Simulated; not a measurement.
# Na₂CdGe₂S₆: do the settings matter for the field gradients?

Cell: a measured structure from the Crystallography Open Database (COD), atoms as given.

Space group Cc (No. 9); a = 7.3120, b = 12.6720, c = 11.5280 Å, β = 98.87°.

| site | Wyckoff | site symmetry | x | y | z |
| --- | --- | --- | --- | --- | --- |
| Na1 | 4a | 1 | 0.6222 | 0.3000 | 0.2804 |
| Na3 | 4a | 1 | 0.5219 | 0.0115 | 0.6486 |
| Cd | 4a | 1 | 0.6886 | 0.7513 | 0.4409 |
| Ge7 | 4a | 1 | 0.5628 | 0.3628 | 0.6634 |
| Ge9 | 4a | 1 | 0.8788 | 0.0246 | 0.4148 |
| S11 | 4a | 1 | 0.6177 | 0.9453 | 0.4242 |
| S13 | 4a | 1 | 0.1345 | 0.9341 | 0.4973 |
| S15 | 4a | 1 | 0.3715 | 0.6869 | 0.4705 |
| S17 | 4a | 1 | 0.9091 | 0.9994 | 0.7258 |
| S19 | 4a | 1 | 0.3932 | 0.2206 | 0.6360 |
| S21 | 4a | 1 | 0.3236 | 0.8436 | 0.7800 |

One atom of each set is listed; the run and its k-mesh use a cell of 22 atoms with edges of 7.32, 7.32, 11.53 Å.

Reference run. The numbers come from a DFT calculation (PBE, plane waves and PAW, scalar-relativistic, 420 eV cutoff, Γ-centred 5×5×3 k-points, Fermi–Dirac smearing 0.02 eV).

Q: The input is changed as follows: `hamiltonian.hubbard`: not typed → {sites: [{species: Na, l: p, u_eff: 20.0}]}; `scf.max_iter`: not typed → 80. What happens to V_zz (10²¹ V/m²) and η?

A: 

```csv
site,V_zz reference,η reference,V_zz changed,η changed
Na1,-0.46,0.69,0.37,0.99
Na3,0.33,0.98,-0.22,0.90
Cd,-2.05,0.26,-2.72,0.58
Ge7,5.34,0.85,5.29,0.91
Ge9,-7.04,0.81,-6.68,0.75
S11,14.27,0.62,15.10,0.84
S13,-15.56,0.61,-16.90,0.65
S15,14.69,0.67,15.26,0.86
S17,-14.63,0.70,-15.94,0.72
S19,15.08,0.61,15.23,0.76
S21,14.16,0.98,-15.06,0.93
```

The largest change of V_zz along a kept axis is on S13, from -15.56 to -16.90. The whole tensor moves most on S11, by 2.35 along its most changed direction. In per cent, |V_zz| changes by +33 on Cd, -5 to -1 on Ge, +1 to +9 on S (all sites that start above 0.5, bar those whose gradient vanishes or changes sign or whose main axis turns by over 40°). Where |V_zz| stays above 0.1 and the axes keep their order, η moves most on Cd, from 0.26 to 0.58. On S21, Na1, Na3 the largest principal value lies along another axis in the second run, so the two V_zz can't be compared directly. SCF iterations: 7 and 10. The changed input holds an enormous U, so its numbers aren't properties of the crystal.

On the reference run: The largest force is 0.6 eV/Å, so the atoms aren't at the calculated equilibrium and relaxing them would move these values. Without spin–orbit coupling (the program notes it for Cd) the gradients can shift by some per cent, and by up to a factor of two, as the program warns.

Cost: of two timed runs behind this (inputs of 22 atoms), the shorter took 4.8 min of wall time and the longer 5.9 min, on one thread of Arm Neoverse V1. Launch command: `dft run input.yaml --threads 1 --pin off --max-ram 3072MiB --backend cpu --events-out ev --progress --plain --runs-dir out`. The hosts were shared, and the program was a development build.
